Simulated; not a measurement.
**MgAu under changes of volume**

One of the cells (17.307 Å³/atom); the others are scaled copies at fixed shape and fractional positions:

```xyz
2
Lattice="3.2590 0.0000 0.0000 0.0000 3.2590 0.0000 0.0000 0.0000 3.2590" Properties=species:S:1:pos:R:3 pbc="T T T"
Au    0.0000    0.0000    0.0000
Mg    1.6295    1.6295    1.6295
```

| Property | Result |
| --- | --- |
| Program | unnamed code |
| Functional | LDA |
| Potentials or basis | all-electron LAPW, scalar-relativistic |
| Cutoff | 207 eV (chosen from the basis error) |
| Basis error allowed | 0.001 eV/atom |
| k mesh | 8 × 8 × 8 |
| Occupations | fermi-dirac, width 0.05 eV |
| Spin | no spin polarisation |

| volume (Å³/atom) | energy over the lowest point (meV/atom) | pressure (GPa) |
| --- | --- | --- |
| 16.269 | ? | ? |
| 16.615 | 0.00 | 0.8 |
| 16.961 | 0.66 | -1.3 |
| 17.307 | 5.50 | -3.1 |
| 17.653 | 14.04 | -4.7 |
| 17.999 | 25.83 | -6.1 |
| 18.345 | 40.48 | -7.4 |

Problem. What does the run at 16.269 Å³/atom give?

Solution. Energy over the lowest point 4.10 meV/atom; pressure 3.1 GPa.

Worked out: A Birch-Murnaghan fit of order 3 (a polynomial in V^(-2/3)) to the other rows has its minimum at 16.74 Å³/atom with B0 = V·E''(V) = 102 GPa and B' = 5.1. It gives 4.10 meV/atom at 16.269 Å³/atom, against the run's 4.10, and -dE/dV = 3.1 GPa, against 3.1.

Energies are extrapolated to zero smearing.

Cost: 7 timed runs behind this (LDA single point; inputs of 2 atoms) took 7.3 to 7.4 s of wall time each (median 7.3 s), on one thread of Arm Neoverse V2. Launch command: `dft run input.yaml --threads 1 --pin off --max-ram 3072MiB --backend cpu --events-out ev --progress --plain --runs-dir out`. The hosts were shared, and the program was a development build.
